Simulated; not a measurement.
## Relaxing HgF$_{2}$

Level of theory: DFT PBEsol, scalar-relativistic, plane waves, PAW. Settings: 420 eV cutoff, 10×10×10 k-mesh, Gaussian smearing of 0.02 eV, no spin polarisation.

What was changed: relaxed at 20 GPa.

Spin–orbit coupling is left out, which can shift energies with elements as heavy as these.

Other phases may be more stable at this pressure.

Input:

```yaml
crystal:
  lattice:
    - [0.0, 2.6395080804, 2.6395080804]
    - [2.6395080804, 0.0, 2.6395080804]
    - [2.6395080804, 2.6395080804, 0.0]
  atoms:
    - { symbol: Hg, position: [0.0, 0.0, 0.0] }
    - { symbol: F, position: [0.75, 0.75, 0.75] }
    - { symbol: F, position: [0.25, 0.25, 0.25] }
basis:
  ecutwfc: 420
kpoints:
  mp_grid: { grid: [10, 10, 10] }
hamiltonian:
  xc: pbesol
scf:
  occupations: { method: gaussian, width: 0.02 }
output:
  forces: true
  stress: true
  eigenvalues: true
relax:
  adjacent_minimum: "off"
  f_tol: 0.008
  max_steps: 50
  cell: { stress_tol: 0.08, p_target: 20.0 }
```

F is the free energy. Steps run on the plane waves of an earlier cell, but the last one, and at times one on the way, on a freshly chosen basis, so a repeated geometry can differ a little in energy. The relaxation lowers the enthalpy F + PV at the target pressure, so F itself can rise.

Steps:

| step | F − F(1) (eV) | largest force component (eV/Å) | V (Å³/atom) | P (GPa) |
| --- | --- | --- | --- | --- |
| 1 | 0.0000 | 0.000 | 12.260 | 20.98 |
| 2 | -0.0304 | 0.000 | 12.343 | 19.60 |
| 3 | -0.0219 | 0.000 | 12.319 | 20.00 |
| 4 | -0.0228 | 0.000 | 12.319 | 20.04 |

Relaxed structure:

```yaml
crystal:
  lattice:
    - [0.00000, 2.64375, 2.64375]
    - [2.64375, 0.00000, 2.64375]
    - [2.64375, 2.64375, 0.00000]
  atoms:
    - { symbol: Hg, position: [0.00000, 0.00000, 0.00000] }
    - { symbol: F, position: [0.75000, 0.75000, 0.75000] }
    - { symbol: F, position: [0.25000, 0.25000, 0.25000] }
```

The structure is cubic, space group Fm-3m (No. 225). Conventional cell: a = 5.287 Å, b = 5.287 Å, c = 5.287 Å, α = 90.00°, β = 90.00°, γ = 90.00°. Hg (site symmetry m-3m) is surrounded by 8 F at 2.29 Å. F (site symmetry -43m) has 4 Hg at 2.29 Å as nearest neighbours.

The run converged. The run took of the order of 14 core-seconds.